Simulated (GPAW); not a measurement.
The system is TlCl.

```xyz
2
Lattice="3.8340 0.0000 0.0000 0.0000 3.8340 0.0000 0.0000 0.0000 3.8340" Properties=species:S:1:pos:R:3 pbc="T T T"
Tl    0.0000    0.0000    0.0000
Cl    1.9170    1.9170    1.9170
```

| Quantity | Value |
| --- | --- |
| Program | GPAW 26.7.0 |
| Task | relaxation of cell and atoms |
| Functional | RPBE |
| Dispersion | D3(BJ) |
| Potentials or basis | the program's PAW data sets (release 1.2.1) made for this functional |
| Cutoff | 600 eV |
| Basis | pw |
| k mesh | 7 × 7 × 7 |
| Occupations | fermi-dirac, width 0.05 eV |
| Spin | no spin polarisation |

At the start: pressure -5.2 GPa; volume 28.18 Å³/atom.

Problem. Where does the relaxation end?

Solution. Over 7 steps the energy falls by 210.1 meV/atom and the volume is 21.50 Å³/atom (-23.7 %); space group Pm-3m (No. 221, to 0.05 Å).

The path:
```
step  energy change (eV)  largest force (eV/Å)  pressure (GPa)  volume (Å³)
   1              0.0000                0.0000           -5.20        56.36
   2             -0.0433                0.0000           -7.11        55.26
   3             -0.2237                0.0000           -6.54        51.15
   4             -0.2655                0.0000           10.78        37.89
   5             -0.4097                0.0000           -2.08        44.69
   6             -0.4200                0.0000           -0.43        43.34
   7             -0.4202                0.0000            0.03        43.01
```

Final structure:
```cif
data_structure
_symmetry_space_group_name_H-M 'P 1'
_symmetry_Int_Tables_number 1
_cell_length_a 3.5036
_cell_length_b 3.5036
_cell_length_c 3.5036
_cell_angle_alpha 90.000
_cell_angle_beta 90.000
_cell_angle_gamma 90.000
_cell_volume 43.01
loop_
_atom_site_label
_atom_site_type_symbol
_atom_site_fract_x
_atom_site_fract_y
_atom_site_fract_z
_atom_site_occupancy
Tl1 Tl 0.00000 0.00000 0.00000 1
Cl1 Cl 0.50000 0.50000 0.50000 1
```

Caveat: the real-space grid changes only in steps as the cell moves; the volume moved by over 15 % at a fixed basis, so the end points are rough; the volume moved by -24 % from the deposited cell, more than functionals usually miss.

The RPBE+D3(BJ) cell relaxation behind this (2 atoms in its input) took 59 s (wall time) on one thread of Intel Xeon at 2.7 GHz. The host was shared, so the time is rough.
